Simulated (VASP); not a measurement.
Here is a VASP 6.6.1 calculation.

INCAR

```
SYSTEM = SiRu
ALGO = Normal ; EDIFF = 1E-7
ENCUT = 520 ; GGA = PE
ISIF = 2 ; ISMEAR = -1
LASPH = .True. ; LCHARG = .False.
LREAL = .False. ; LWAVE = .False.
NBANDS = 46 ; NELM = 100
PREC = Accurate ; SIGMA = 0.05
```

File KPOINTS:

```
k-points
0
Gamma
  6 6 6
  0 0 0
```

POSCAR

```
SiRu
1.0
    4.7085953800      0.0000000000      0.0000000000
    0.0000000000      4.7085953800      0.0000000000
    0.0000000000      0.0000000000      4.7085953800
Ru Si
4 4
Direct
    0.1352530000      0.1333610000      0.1178080000
    0.3792570000      0.8660500000      0.6332820000
    0.6325840000      0.3635310000      0.8718120000
    0.8687940000      0.6406430000      0.3592360000
    0.8373910000      0.8311030000      0.8368000000
    0.6511870000      0.1600520000      0.3464590000
    0.3515050000      0.6660460000      0.1670980000
    0.1659000000      0.3476520000      0.6668320000
```

Potentials or basis: VASP PAW PBE potentials, release 64 (Ru_pv, Si).

Launch:

```sh
$ cat potpaw_PBE.64/Ru_pv/POTCAR potpaw_PBE.64/Si/POTCAR > POTCAR
$ mpirun -np 1 vasp_std > vasp.out
```

What does it give for the largest force?

1.341 eV/Å.

What does it give for the band gap on the k mesh?

0.15 eV, indirect (least direct gap 0.26 eV).

What does it give for the pressure?

4.1 GPa.

Stress tensor (GPa, compression positive):
```
 4.82  1.09 -0.31
 1.09  3.12  0.02
-0.31  0.02  4.21
```

A k mesh can miss the band edges.

Cost: the PBE single point behind this (8 atoms in its input) took 8 min of wall time on one MPI rank of Intel Xeon Platinum 8488C (Sapphire Rapids). The host was shared, so the time is rough.
